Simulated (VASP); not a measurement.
Here is a VASP 6.6.1 calculation.

Contents of INCAR:

```
SYSTEM = SiC
PREC = Accurate
ENCUT = 520
EDIFF = 1E-7
ISMEAR = 0
SIGMA = 0.014
LREAL = .FALSE.
LASPH = .TRUE.
NELM = 100
ALGO = Fast
ISIF = 2
LWAVE = .FALSE.
LCHARG = .FALSE.
GGA = PE
NBANDS = 11
```

KPOINTS

```
regular mesh
0
G
  10 10 10
  0 0 0
```

The input POSCAR:

```
SiC
1.0
    0.0000000000      2.1790000000      2.1790000000
    2.1790000000      0.0000000000      2.1790000000
    2.1790000000      2.1790000000      0.0000000000
Si C
1 1
Direct
    0.0000000000      0.0000000000      0.0000000000
    0.7500000000      0.7500000000      0.7500000000
```

Potentials or basis: VASP PAW PBE potentials, release 64 (Si, C).

The run is started by

```sh
$ cat potpaw_PBE.64/Si/POTCAR potpaw_PBE.64/C/POTCAR > POTCAR
$ mpirun -np 1 vasp_std > vasp.out
```

Task: Estimate the pressure.

Result: 3.2 GPa.

Task: What does it give for the band gap on the k mesh?

Result: 1.36 eV, indirect (least direct gap 4.54 eV).

**Measured values to compare with.**

“Insight into the structural, elastic and electronic properties of a new orthorhombic 6O-SiC polytype”, 2020, pmc:7200658 quotes, for a bulk crystal of SiC: band gap 2.4 eV (indirect).

Measured gap of SiC: 2.4 eV (indirect; quoted in “Insight into the structural, elastic and electronic properties of a new orthorhombic 6O-SiC polytype”, 2020, pmc:7200658). This calculation gives 1.36 eV (-1.04 eV). The value is that of PBE on a finite k mesh, which can miss the band edges, without temperature or zero-point motion. Semilocal functionals fall short of measured gaps as a rule.

Run time: the PBE single point behind this (2 atoms in its input) needed 10 s on one MPI rank of AMD EPYC 7R13 (Zen 3). The host was shared with other jobs, which can slow a run.
